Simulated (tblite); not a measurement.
Settings test, tblite on CaO2

Simulated with tblite 0.8.0. This is a test of settings. The cell began as a database structure and was relaxed with r2SCAN in plane waves (unnamed code). All runs are without spin polarisation.

The symmetry is I4/mmm (No. 139, tetragonal); conventional cell a = 3.268 Å, c = 6.734 Å, 11.99 Å³ an atom. Around Ca lie 10 O at 2.43–2.62 Å; around O lie 1 O at 1.49 Å and 5 Ca at 2.43–2.62 Å.

The base run uses GFN2-xTB on a cluster of 108 atoms.

```python
import json
from ase import Atoms
from ase.build import make_supercell
from ase.units import Bohr, GPa, Hartree
from tblite.interface import Calculator

atoms = Atoms(['Ca', 'O', 'O'],
              cell=[[-1.63423314, 1.63423314, 3.36688294], [1.63423314, -1.63423314, 3.36688294], [1.63423314, 1.63423314, -3.36688294]],
              scaled_positions=[[0.5, 0.5, 0.0], [0.888994231, 0.888994231, 0.0], [0.111005769, 0.111005769, 0.0]],
              pbc=True)
cluster = make_supercell(atoms, [[0, 3, 3], [3, 0, 3], [2, 2, 0]])
calc = Calculator('GFN2-xTB', cluster.numbers, cluster.positions / Bohr, lattice=cluster.cell[:] / Bohr, periodic=cluster.pbc)
calc.set('temperature', 0.02 / Hartree)
calc.set('max-iter', 150)
res = calc.singlepoint()
levels = res.get('orbital-energies') * Hartree
nv = round(res.get('orbital-occupations').sum() / 2)
cells = len(cluster) // len(atoms)
out = {'energy_per_cell': res.get('energy') * Hartree / cells, 'homo': levels[nv - 1], 'lumo': levels[nv],
       'stress': (-res.get('virial') * Hartree / cluster.get_volume() / GPa).tolist(), 'charges': res.get('charges')[:len(atoms)].tolist(), 'electrons': 2 * nv / cells}
json.dump(out, open('results.json', 'w'))
for key, value in out.items():
    print(key, value)
```

Command: `python run.py`. It took 13 s on 1 thread of Arm Neoverse V2, with other jobs on the host, peak memory 0.15 GiB.

It converged with no gap at the points read and a pressure of -20.01 GPa (positive in compression). xTB was fitted to molecules, so gaps, charges and pressures of solids can be far off.

Each further run moved one setting: temperature (electronic temperature in eV); mixer-damping (damping of the charge mixer); max-iter (limit on cycles); cluster (size of the cluster in conventional cells). Changes are from the base run, which isn't itself converged in every setting; energies of another Hamiltonian, functional, basis or charge aren't compared, and those at a high electronic temperature are mostly its entropy term.

| setting | how it ended | gap change (eV) | energy change (meV/atom) | pressure change (GPa) | time (s) |
| --- | --- | --- | --- | --- | --- |
| temperature = 0.3 | converged | 0.00 | -34.4 | 0.36 | 12 |
| temperature = 0.001 | converged | 0.00 | 1.0 | 0.00 | 15 |
| mixer-damping = 0.1 | converged | 0.00 | 0.0 | 0.00 | 12 |
| max-iter = 2 (poor on purpose) | not converged | – | – | – | 9.9 |
| cluster = 1x1x1 (poor on purpose) | converged | 1.27 | 1147.8 | -5.99 | 1.2 |

temperature = 0.001 changes nothing that matters here. mixer-damping = 0.1 changes nothing that matters here. With max-iter = 2 the cycle ended unconverged.

The end of the log, shortened, for max-iter = 2:

```
------------------------------------------------------------
  cycle        total energy    energy error   density error
------------------------------------------------------------
      1     -289.9276373698  -2.9013023E+02   6.3778116E-01
      2     -305.4585278800  -1.5530891E+01   2.6770524E-01
------------------------------------------------------------
 total:                                   9.382 sec
tblite.exceptions.TBLiteRuntimeError: SCF not converged in 2 cycles
```
